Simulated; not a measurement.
# EuAg2: one geometry, two states

An SCF can end in more than one state. Here EuAg2, a database structure at a slightly changed volume, is run from each state found earlier: which lies lowest, and what else changes?

Program: an electronic-structure code. Level of theory: DFT, PBE, plane waves, PAW. These are calculated values, not measurements.

### Step 1. The structure

It takes space group Imma (No. 74, orthorhombic). The conventional cell has a = 4.732 Å, b = 7.451 Å, c = 8.124 Å, α = 90.00°, β = 90.00°, γ = 90.00°. Ag (site symmetry m) is surrounded by 4 Ag at 2.70 to 2.90 Å. Eu (site symmetry mm2) is surrounded by 12 Ag at 3.24 to 3.47 Å.

Structure file:

```xyz
6
Lattice="-2.3661 3.7254 4.0621 2.3661 -3.7254 4.0621 2.3661 3.7254 -4.0621" Properties=species:S:1:pos:R:3 pbc="T T T"
Ag    0.0000    0.4470    1.3811
Ag    0.0000    3.2783    1.3811
Ag    2.3661    3.2783    2.6810
Ag    2.3661    0.4470    2.6810
Eu    0.0000    1.8627    4.3871
Eu    2.3661    1.8627   -0.3250
```

The states: A, Eu5 up, Eu6 down (collinear spin); B, Eu5 up, Eu6 up (collinear spin). Each run reads its own saved solution as saved_state.

### Step 2. State A: the run

input.yaml

```yaml
crystal:
  lattice:
    - [-2.36606299, 3.72537483, 4.06211232]
    - [2.36606299, -3.72537483, 4.06211232]
    - [2.36606299, 3.72537483, -4.06211232]
  atoms:
    - { symbol: Ag, position: [0.23, 0.17, 0.06] }
    - { symbol: Ag, position: [0.61, 0.17, 0.44] }
    - { symbol: Ag, position: [0.77, 0.83, 0.94] }
    - { symbol: Ag, position: [0.39, 0.83, 0.56] }
    - { symbol: Eu, position: [0.79, 0.54, 0.25], spin: 7.0 }
    - { symbol: Eu, position: [0.21, 0.46, 0.75], spin: -7.0 }
kpoints:
  mp_grid: { grid: [5, 5, 5], shift: [0, 0, 0] }
magnetization:
  spin_polarized: true
scf:
  occupations: { method: gaussian, width: 0.0799 }
  lower_state_search: "off"
  max_iter: 200
hamiltonian:
  pseudopotentials: { kind: paw }
  xc: pbe
basis:
  ecutwfc: 420
  fft_grid_basis: typed
output:
  forces: true
  stress: true
  eigenvalues: true
  bader: true
  populations: true
  elf: true
  write_potential: true
  volumetric_format: npy
  dos:
    e_range: [-12, 8]
    de: 0.05
    projected: { site_lists: { Ag: [Ag], Eu: [Eu] } }
  write_density: true
checkpoint:
  read: saved_state
```

Started as:

```console
dft run input.yaml --threads 1 --pin off --max-ram 2560MiB --backend cpu --events-out ev --progress --plain --runs-dir out
```

Output, cut to the lines that bear on the results:

```text
Warning: checkpoint.read: basis.xc_grid differs: saved 1, current 2 (points along each axis for each point of the dense box; where the key is left out runs that use forces, runs that use the stress, dielectric runs by a finite field, finite-displacement phonons, runs of [...]
Warning: RAYON_NUM_THREADS=1 ignored (pool sized by the plan → 1); use --threads N
Eu: projections on atomic orbitals take those of the free atom [Kr 4d10] 4f7 5s2 5p6 5d0 6s2, of charge +0.00 (hamiltonian.pseudopotentials.projection_atoms); the dataset's partial waves leave at most 1.0e-3 of an orbital's norm unspanned inside its sphere
[...]
Pseudopotentials: kind: paw
Pseudopotential: Ag, paw, valence charge 19, recommended cutoff 420 eV (normal), Ag.paw
Pseudopotential: Eu, paw, valence charge 17, recommended cutoff 420 eV (normal), Eu.paw
Functional definition: PBE
[...]
Crystal: 6 atoms, lattice volume = 143.221 Å³
Basis set: ecut = 420 eV, 2759 PW (Γ), exchange–correlation on 90×90×90 points (8 copies of the dense FFT grid, shifted against one another)
Bands: 75, of which v1, the nominal top of the filled ones, is band 55 counted from 1 (54 counted from 0)
Symmetry: 4 space group operations
Space group: Imm2 (ITA 44), of the structure as read, at distance tolerance 5.2e-5 Å
Magnetic group: BNS 74.557 (UNI 655), of the structure as read, at distance tolerance 5.2e-5 Å
k-points: 27 of 125 (time reversal used)
[...]
Starting moments: Σ|m| = 14 μB on 2 of 6 sites; this step starts from the density that it was given
[...]
Per-site moments (μB) at R_I (Å): [(-0.0015018290677282886, 1.113591981297513), (-0.0015018290677279633, 1.113591981297513), (0.00150200291449697, 1.113591981297513), (0.0015020029144963449, 1.113591981297513), (6.781809550598643, 1.3374819382752088), (-6.78180600580728, 1.3374819382752086)]
Free energy (F): -47896.936207 eV
[...]
E sigma→0 (E₀):  -47896.929491 eV
Entropy (-TS):   -0.013431 eV (-2.238 meV/atom)
Fermi energy:    13.769939 eV
[...]
--- Forces (eV/Å), atoms counted from 1 ---
  atom   1  Ag     0.00000000    -0.38156166    -0.44927855
  atom   2  Ag     0.00000000     0.38156166    -0.44927855
  atom   3  Ag     0.00000000     0.38156108     0.44927842
  atom   4  Ag     0.00000000    -0.38156108     0.44927842
  atom   5  Eu     0.00000000     0.00000000     0.25268163
  atom   6  Eu     0.00000000    -0.00000000    -0.25267933
[...]
--- Stress (GPa, compression-positive) ---
        4.697994      -0.000000      -0.000000
       -0.000000       2.058073       0.000000
       -0.000000       0.000000       1.905501
  P = ⅓ Tr σ = 2.8872 GPa (28.872 kbar)
--- Band table (eV; the first three rows and the last of 54) ---
[...]
--- Löwdin populations: 6 sites ---
  site symbol       q [e]    m [muB]
     0     Ag     18.7207    -0.0015
     1     Ag     18.7207    -0.0015
     2     Ag     18.7207     0.0015
     3     Ag     18.7207     0.0015
     4     Eu     17.3630     7.0159
     5     Eu     17.3630    -7.0159
  spilling = 0.003557 (of n_electrons = 110.000000)
--- Bader charges: 6 sites ---
  site symbol  charge [e]  shift [e]    m [muB]
     0     Ag     -0.6230     0.0000    -0.0123
     1     Ag     -0.6230     0.0000    -0.0123
     2     Ag     -0.6230     0.0000     0.0123
     3     Ag     -0.6230     0.0000     0.0123
     4     Eu      1.2460     0.0000     6.8561
     5     Eu      1.2460     0.0000    -6.8561
  estimated error of the sums over rays = 4.1e-4 e
```

It took 2.1 min on 1 thread of Arm Neoverse V2, shared host; peak memory 0.71 GiB.

### Step 3. State A: levels and charges

Counts of states in windows (eV from the Fermi level; tetrahedra), total and projected:

| from | to | total | up | down | Ag s | Ag d | Eu d | Eu f |
| --- | --- | --- | --- | --- | --- | --- | --- | --- |
| -7.0 | -6.0 | 0.05 | 0.03 | 0.03 | 0.03 | 0.01 | 0.00 | 0.00 |
| -6.0 | -5.0 | 16.62 | 8.31 | 8.31 | 0.82 | 14.95 | 0.46 | 0.03 |
| -5.0 | -4.0 | 16.20 | 8.09 | 8.09 | 0.63 | 14.77 | 0.45 | 0.03 |
| -4.0 | -3.0 | 9.29 | 4.66 | 4.66 | 0.39 | 8.41 | 0.22 | 0.02 |
| -3.0 | -2.0 | 2.21 | 1.11 | 1.11 | 0.82 | 0.56 | 0.54 | 0.01 |
| -2.0 | -1.0 | 1.82 | 0.91 | 0.91 | 0.57 | 0.24 | 0.69 | 0.08 |
| -1.0 | 0.0 | 15.46 | 7.73 | 7.73 | 0.42 | 0.20 | 0.98 | 13.29 |
| 0.0 | 1.0 | 4.04 | 2.02 | 2.02 | 0.28 | 0.15 | 2.09 | 0.51 |
| 1.0 | 2.0 | 5.25 | 2.62 | 2.62 | 0.26 | 0.21 | 3.59 | 0.11 |
| 2.0 | 3.0 | 2.28 | 1.14 | 1.14 | 0.09 | 0.11 | 1.69 | 0.07 |
| 3.0 | 4.0 | 3.96 | 1.98 | 1.98 | 0.13 | 0.12 | 2.48 | 0.55 |
| 4.0 | 5.0 | 17.30 | 8.65 | 8.65 | 0.30 | 0.12 | 3.25 | 12.66 |

Gathered by element (positive charge: electrons given up): Löwdin charges also hold the electrons that the projection spills.

| element | atoms | Bader charge (e) | Bader volume (Å³) | Löwdin charge (e) | Bader moment, size (μB) |
| --- | --- | --- | --- | --- | --- |
| Ag | 4 | -0.62 | 24.8 | +0.28 | 0.01 |
| Eu | 2 | +1.25 | 22.0 | -0.36 | 6.86 |

The Löwdin projection spills 0.4 % of the electrons and depends on the orbitals chosen; where it disagrees with Bader's partition, neither is an observable.

The main site moments: Eu5 up, Eu6 down.

### Step 4. State B: the run

Changes to input.yaml since step 2:

```diff
@@ -10,6 +10,20 @@
     - { symbol: Ag, position: [0.39, 0.83, 0.56] }
-    - { symbol: Eu, position: [0.79, 0.54, 0.25], spin: 7.0 }
-    - { symbol: Eu, position: [0.21, 0.46, 0.75], spin: -7.0 }
+    - { symbol: Eu, position: [0.79, 0.54, 0.25] }
+    - { symbol: Eu, position: [0.21, 0.46, 0.75] }
 kpoints:
   mp_grid: { grid: [5, 5, 5], shift: [0, 0, 0] }
+  band_path:
+    path:
+      - [0.0, 0.0, 0.0]
+      - [0.5, 0.5, -0.5]
+      - [0.33481814, 0.66518186, -0.33481814]
+      - [-0.33481814, 0.33481814, 0.33481814]
+      - [0.0, 0.0, 0.0]
+      - [0.46026941, -0.46026941, 0.46026941]
+      - [0.53973059, 0.46026941, -0.46026941]
+      - [0.5, 0.5, -0.5]
+      - [0.0, 0.0, 0.0]
+      - [0.0, 0.5, 0.0]
+      - [0.25, 0.25, 0.25]
+    npoints: 7
 magnetization:
```

Started as:

```console
dft run input.yaml --threads 1 --pin off --max-ram 2560MiB --backend cpu --events-out ev --progress --plain --runs-dir out
```

Output, cut to the lines that bear on the results:

```text
Warning: checkpoint.read: basis.xc_grid differs: saved 1, current 2 (points along each axis for each point of the dense box; where the key is left out runs that use forces, runs that use the stress, dielectric runs by a finite field, finite-displacement phonons, runs of [...]
Warning: RAYON_NUM_THREADS=1 ignored (pool sized by the plan → 1); use --threads N
Eu: projections on atomic orbitals take those of the free atom [Kr 4d10] 4f7 5s2 5p6 5d0 6s2, of charge +0.00 (hamiltonian.pseudopotentials.projection_atoms); the dataset's partial waves leave at most 1.0e-3 of an orbital's norm unspanned inside its sphere
[...]
[... 4 set-up lines as earlier in the session ...]
[...]
Crystal: 6 atoms, lattice volume = 143.221 Å³
Basis set: ecut = 420 eV, 2759 PW (Γ), exchange–correlation on 90×90×90 points (8 copies of the dense FFT grid, shifted against one another)
[...]
  atom   4  Ag     0.00000000    -0.38320082     0.46071270
  atom   5  Eu     0.00000000     0.00000000     0.28875093
  atom   6  Eu     0.00000000     0.00000000    -0.28875093
[...]
--- Stress (GPa, compression-positive) ---
        4.674397      -0.000000      -0.000000
       -0.000000       1.995444       0.000000
       -0.000000       0.000000       1.882770
  P = ⅓ Tr σ = 2.8509 GPa (28.509 kbar)
--- Band table (eV; the first three rows and the last of 54) ---
[...]
--- Löwdin populations: 6 sites ---
  site symbol       q [e]    m [muB]
     0     Ag     18.7215    -0.0197
     1     Ag     18.7215    -0.0197
     2     Ag     18.7215    -0.0197
     3     Ag     18.7215    -0.0197
     4     Eu     17.3608     7.0668
     5     Eu     17.3608     7.0668
  spilling = 0.003569 (of n_electrons = 110.000000)
--- Bader charges: 6 sites ---
  site symbol  charge [e]  shift [e]    m [muB]
     0     Ag     -0.6223     0.0000     0.0827
     1     Ag     -0.6223     0.0000     0.0827
     2     Ag     -0.6223     0.0000     0.0827
     3     Ag     -0.6223     0.0000     0.0827
     4     Eu      1.2446     0.0000     6.8929
     5     Eu      1.2446     0.0000     6.8929
  estimated error of the sums over rays = 3.9e-4 e
```

Wall time 2 min (1 thread of Arm Neoverse V2, shared host); peak memory 1 GiB.

### Step 5. State B: levels and charges

Counts of states in windows (eV from the Fermi level; tetrahedra), total and projected:

| from | to | total | up | down | Ag s | Ag d | Eu d | Eu f |
| --- | --- | --- | --- | --- | --- | --- | --- | --- |
| -7.0 | -6.0 | 0.05 | 0.05 | 0.01 | 0.03 | 0.01 | 0.00 | 0.00 |
| -6.0 | -5.0 | 16.26 | 8.26 | 8.01 | 0.79 | 14.67 | 0.45 | 0.03 |
| -5.0 | -4.0 | 16.07 | 8.00 | 8.08 | 0.64 | 14.65 | 0.46 | 0.03 |
| -4.0 | -3.0 | 9.69 | 4.80 | 4.90 | 0.38 | 8.80 | 0.23 | 0.02 |
| -3.0 | -2.0 | 2.12 | 1.20 | 0.92 | 0.77 | 0.55 | 0.51 | 0.01 |
| -2.0 | -1.0 | 1.91 | 1.01 | 0.89 | 0.60 | 0.26 | 0.71 | 0.09 |
| -1.0 | 0.0 | 15.52 | 14.50 | 1.02 | 0.43 | 0.20 | 0.99 | 13.39 |
| 0.0 | 1.0 | 3.97 | 2.37 | 1.60 | 0.28 | 0.15 | 2.08 | 0.43 |

The bands computed are complete only to about 1.8 eV above the Fermi level.

Gathered by element (positive charge: electrons given up): Löwdin charges also hold the electrons that the projection spills.

| element | atoms | Bader charge (e) | Bader volume (Å³) | Löwdin charge (e) | Bader moment, size (μB) |
| --- | --- | --- | --- | --- | --- |
| Ag | 4 | -0.62 | 24.8 | +0.28 | 0.08 |
| Eu | 2 | +1.24 | 22.0 | -0.36 | 6.89 |

The Löwdin projection spills 0.4 % of the electrons and depends on the orbitals chosen; where it disagrees with Bader's partition, neither is an observable.

The main site moments: Eu5 up, Eu6 up.

### Step 6. Results

| state | free energy (meV/atom) | largest site moment (μB) | size of the net moment (μB/cell) | gap (eV) | pressure (GPa) | largest force (eV/Å) | SCF cycles |
| --- | --- | --- | --- | --- | --- | --- | --- |
| A | 3.2 | 6.78 | 0.00 | metal | 2.9 | 0.59 | 13 |
| B | 0.0 | 6.80 | 14.12 | metal | 2.9 | 0.60 | 10 |

**Reading.** State B lies lowest, 3.2 meV per atom under state A. Every run converged, so convergence alone does not show that a state is the lowest.

Caveats: an open f shell without a U or exact exchange, whose levels then sit too near the Fermi level; the k mesh is coarse for a cell without a gap.
